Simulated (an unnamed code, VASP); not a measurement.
## ScHO2: VASP beside the unnamed code

File INCAR:

```
SYSTEM = ScHO2
PREC = Accurate
ENCUT = 520
EDIFF = 1E-6
ISMEAR = 0
SIGMA = 0.05
LREAL = .False.
LASPH = .True.
NELM = 100
ALGO = Fast
ISIF = 2
LWAVE = .False.
LCHARG = .False.
GGA = PE
IVDW = 12
NBANDS = 20
```

The input KPOINTS:

```
regular mesh
0
Gamma
  9 9 9
  0 0 0
```

POSCAR

```
ScHO2
1.0
    1.6165890435      0.9333381194      4.5309241552
   -1.6165890435      0.9333381194      4.5309241552
    0.0000000000     -1.8666762389      4.5309241552
Sc H O
1 1 2
Direct
   -0.0969096453     -0.0969096453      0.1441605471
    0.5000000000      0.5000000000      0.5000000000
    0.5897010000      0.5897010000      0.5897010000
    0.4102990000      0.4102990000      0.4102990000
```

Input for the unnamed code:

```yaml
crystal:
  lattice:
    - [1.6165890435, 0.9333381194, 4.5309241552]
    - [-1.6165890435, 0.9333381194, 4.5309241552]
    - [0.0, -1.8666762389, 4.5309241552]
  atoms:
    - { symbol: Sc, position: [-0.0969096453, -0.0969096453, 0.1441605471] }
    - { symbol: H, position: [0.5, 0.5, 0.5] }
    - { symbol: O, position: [0.589701, 0.589701, 0.589701] }
    - { symbol: O, position: [0.410299, 0.410299, 0.410299] }
basis:
  ecutwfc: 420
kpoints:
  mp_grid: { grid: [9, 9, 9] }
hamiltonian:
  xc: pbe
  dispersion: d3bj
scf:
  occupations: { method: gaussian, width: 0.05 }
output:
  forces: true
  stress: true
  eigenvalues: true
```

Alike in both runs: task single point; functional PBE; dispersion D3(BJ); k mesh 9 × 9 × 9; occupations gaussian, width 0.05 eV; no spin polarisation.

|  | VASP | unnamed code |
| --- | --- | --- |
| version | VASP 6.6.1 | unnamed code |
| potentials or method | VASP PAW PBE potentials, release 64 (Sc_sv, H, O) | scalar-relativistic, plane waves, PAW |
| plane-wave cutoff (eV) | 520 | 420 |
| valence electrons in the cell | 24 | 24 |

The unnamed code gave:

* gap on the k mesh at the Fermi level (eV): 3.79
* least direct gap on the mesh (eV): 4.68
* pressure (GPa): 17.7
* largest component of the traceless stress (GPa): 29.90
* rms of the force components (eV/Å): 4.398

What did VASP give for the same quantities?

gap on the k mesh at the Fermi level (eV): 3.77; least direct gap on the mesh (eV): 4.65; pressure (GPa): 19.0; largest component of the traceless stress (GPa): 30.99; rms of the force components (eV/Å): 4.580.

Atom by atom the forces differ by 0.187 eV/Å (rms over components).

Caveats: so large a pressure means that the cell lies far from this level's equilibrium, or that cutoff or potentials fall short (VASP); an odd mesh through Γ misses points on the zone boundary, where band edges often lie; forces of over 1 eV/Å show positions far from the minimum, so gaps and moduli don't describe the material at rest.

Cost of the runs:

|  | VASP | unnamed code |
| --- | --- | --- |
| wall time | not given | 9.2 s |
| run on | 1 core | 1 thread |
| processor | AMD EPYC 9R45 (Zen 5) | not recorded |
| launch command | `mpirun -np 1 vasp_std > vasp.out` | `dft run input.yaml --threads 1 --pin off --max-ram 1228MiB --backend cpu --events-out ev --progress --plain --runs-dir out` |

Each time is that of a single run on a host shared with other jobs, which can slow it. A time includes anything else that the run computed. The unnamed code was a development build.
